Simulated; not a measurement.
**Stress against strain in BaTiO$_{3}$**

```yaml
crystal:
  lattice:
    - [3.99980, 0.00000, 0.00000]
    - [0.00000, 3.99980, 0.00000]
    - [0.00000, 0.00000, 4.01800]
  atoms:
    - { symbol: Ba, position: [0.00000, 0.00000, 0.00000] }
    - { symbol: Ti, position: [0.50000, 0.50000, 0.50000] }
    - { symbol: O, position: [0.50000, 0.50000, 0.00000] }
    - { symbol: O, position: [0.50000, 0.00000, 0.50000] }
    - { symbol: O, position: [0.00000, 0.50000, 0.50000] }
```

Atoms are numbered in the order listed.

The cell is COD entry 2100860, as deposited and not checked against the literature; nothing was relaxed.

No spin–orbit coupling, which matters for the heavy atoms here.

Level of theory: DFT, PBE, all-electron LAPW, scalar-relativistic.

Numerical set-up: a Γ-centred 7×7×7 k mesh, Fermi–Dirac smearing of 0.03 eV, basis error target 1 meV/atom, no spin polarisation.

The strain is applied along the Cartesian axes of the cell as listed (the other components stay zero). Fractional coordinates are held (clamped ions).

σ is the change of stress from the unstrained cell, whose pressure is 1.69 GPa (positive in compression); in σ tension is positive, so slopes are stress–strain coefficients at that pressure.

Only quantities that a quadratic follows smoothly over the whole series are listed; rougher ones are left out.

```tsv
εxx = εyy	σzz (GPa)	σxx (GPa)
-0.0300	-7.18	-14.72
-0.0200	-4.61	-9.22
0.0000	0.00	0.00
0.0100	2.06	3.83
0.0200	3.95	7.21
0.0300	5.70	10.19
```

(1) Fit the series and read off the stiffness at zero strain.

(2) One run, at εxx = εyy = -0.0100, is withheld. Predict its row.

## Answers

(1) Least-squares fits y = p0 + p1 x + p2 x² to the rows give σzz (GPa): p1 = 214, p2 = -820; σxx (GPa): p1 = 414, p2 = -2500. So C13 + C23 = 214 GPa and C11 + C12 = 414 GPa, for these axes.

(2) The fits give -2.23, -4.41; the run gave -2.22, -4.33.

Cost: 7 timed runs behind this (inputs of 5 atoms) needed 24 to 48 s of wall time each (median 29 s), on 2 threads of various Arm Neoverse and Intel Xeon processors. Launch command: `dft run input.yaml --threads 2 --pin off --max-ram 6144MiB --backend cpu --events-out ev --progress --plain --runs-dir out`. The hosts were shared, so the times are rough. The program was a development build.
